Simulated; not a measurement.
Runs of the program on NaNiO2. It takes space group R-3m (No. 166, trigonal). Conventional cell: a = 2.945 Å, b = 2.945 Å, c = 15.519 Å, α = 90.00°, β = 90.00°, γ = 120.00°. Ni (site symmetry -3m) has 6 O at 1.97 Å as nearest neighbours. Around Na (site symmetry -3m) lie 6 O at 2.33 Å. O (site symmetry 3m) has 3 Ni at 1.97 Å as nearest neighbours. Measurements of this composition are mostly on another form, of space group No. 12.

```tsv
share of exact exchange	gap on the mesh (eV)	pressure (GPa)	moment (μB)	largest force (eV/Å)
0.1	none	(a)	1.00	0.08
0.15	none	2.6	1.00	0.11
0.4	none	(c)	1.00	(d)
0.25	none	1.5	1.00	0.10
0.5	none	(b)	1.00	0.09
0.3	none	1.3	1.00	0.07
0.2	none	2.0	1.00	0.11
0.05	none	4.5	1.00	0.02
```

Alike in all rows: task single point; level HSE06 form with a typed share of exact exchange; potentials or basis built-in PAW; spin collinear, ferromagnetic start; cell as given; k mesh 5 × 5 × 5; cutoff (eV) 420; smearing fermi-dirac 0.05 eV; the mesh is coarse, so values aren't converged.

Q: Estimate the missing entries.

A: (a) 3.5; (b) 1.0; (c) 1.1; (d) 0.01.

Caveats: all runs use coarse meshes; the magnetic or orbital state may not be the lowest; a cell with one magnetic atom can't hold antiferromagnetic order, which such compounds often take; the PAW data sets come from PBE, with cores solved anew for the run's functional, which leaves a small shift of forces and pressure; the thresholds are loose for stress.

A gap of «none» marks a metal or a gap under the smearing width.

Timing: 8 timed runs behind this (inputs of 4 atoms) took 24 to 68 s of wall time each (median 44 s), on 2 threads of Arm Neoverse V1 or Intel Xeon 6975P-C (Granite Rapids). Launch command: `dft run input.yaml --threads 2 --pin off --max-ram 5632MiB --backend cpu --events-out ev --progress --plain --runs-dir out`. The hosts were shared with other jobs. The program was a development build.
